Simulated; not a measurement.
Runs of the program on ZnPt. It takes space group P4/mmm (No. 123, tetragonal). The conventional cell has a = 2.864 Å, b = 2.864 Å, c = 3.510 Å, α = 90.00°, β = 90.00°, γ = 90.00°. Around Pt (site symmetry 4/mmm) lie 8 Zn at 2.68 Å and 4 Pt at 2.86 Å. Around Zn (site symmetry 4/mmm) lie 8 Pt at 2.68 Å and 4 Zn at 2.86 Å.

```tsv
task	level	U	cell	k mesh	cutoff (eV)	smearing	points for each segment of the path	hubbard projectors	double counting	broadening	mesh quality	gap on the mesh (eV)	pressure (GPa)	relaxed volume (Å³/atom)
relaxation of cell and atoms	PBEsol	-	relaxed	9 × 9 × 8	420	fermi-dirac 0.05 eV	-	-	-	-	not flagged	none	0.0	(b)
band structure	r2SCAN	-	as given	9 × 9 × 8	500	fermi-dirac 0.05 eV	14	-	-	-	not flagged	none	-3.2	-
band structure	BLYP	-	as given	9 × 9 × 8	420	fermi-dirac 0.05 eV	14	-	-	-	not flagged	none	12.8	-
single point	r2SCAN0+D3(BJ)	-	cell strained at random at fixed volume	5 × 5 × 4	500	methfessel-paxton 0.2 eV	-	-	-	-	coarse	none	-	-
relaxation of cell and atoms	LDA+U	Pt d U = 8 eV	relaxed	9 × 9 × 8	420	fermi-dirac 0.05 eV	-	ortho-atomic (the default)	fll (the default)	-	not flagged	none	0.0	13.59
atomic charges	HSE03	-	as given	5 × 5 × 4	420	gaussian 0.01 eV	-	-	-	-	coarse	none	-	-
band structure	PBEsol	-	as given	9 × 9 × 8	420	fermi-dirac 0.05 eV	14	-	-	-	not flagged	none	(a)	-
single point	B3LYP+D4	-	as given	5 × 5 × 4	420	methfessel-paxton 0.1 eV	-	-	-	-	coarse	none	-	-
density of states	PBE0+D3(BJ)	-	as given	5 × 5 × 4	420	fermi-dirac 0.05 eV	-	-	-	-	coarse	none	-	-
optical spectrum	BLYP+D3(BJ)	-	as given	9 × 9 × 8	420	methfessel-paxton 0.1 eV	-	-	-	0.05 eV	not flagged	none	-	-
relaxation of cell and atoms	PBEsol+D3(BJ)	-	relaxed	9 × 9 × 8	420	fermi-dirac 0.05 eV	-	-	-	-	not flagged	none	0.0	13.50
```

Alike in all rows: potentials or basis built-in PAW; no spin polarisation.

Problem. Fill in the values left out.

Solution. (a) -5.8; (b) 13.95.

Caveats: some runs use coarse meshes; the PAW data sets come from PBE, with cores solved anew for the run's functional, which leaves a small shift of forces and pressure; pairwise dispersion overbinds metals, which lowers pressure and volume (some runs); the plane-wave basis is chosen anew once the cell has moved, so the energies of steps on either side of that aren't comparable (some runs); the potentials were made for another functional, which shifts forces and pressure (some runs); U without spin polarisation on a metal has little footing (some runs); the U is typed as a test and isn't derived for this compound (some runs); the density of states is complete only up to the lowest level of the last band computed (some runs).

A k mesh can miss the band edges, and the runs leave out spin-orbit coupling on Pt.

A gap of «none» marks a metal or a gap under the smearing width.

Not every run made on this cell is shown here.

Time and hardware: 11 timed runs behind this (inputs of 2 atoms) took 2.4 to 84 s of wall time each (median 12 s), on 1 to 2 threads of various Arm Neoverse and Intel Xeon processors. For example: PBEsol band structure, 2.4 s on 2 threads; BLYP band structure, 3 s on 2 threads; PBEsol cell relaxation, 7.8 s on 2 threads; PBEsol+D3(BJ) cell relaxation, 8 s on 2 threads; B3LYP+D4 single point, 30 s on 2 threads; r2SCAN0+D3(BJ) single point, 71 s on 2 threads. Launch command of the longest: `dft run input.yaml --threads 1 --pin off --max-ram 3584MiB --backend cpu --events-out ev --progress --plain --runs-dir out`. Each time covers all that its run computed. The hosts were shared with other jobs. The program was a development build.
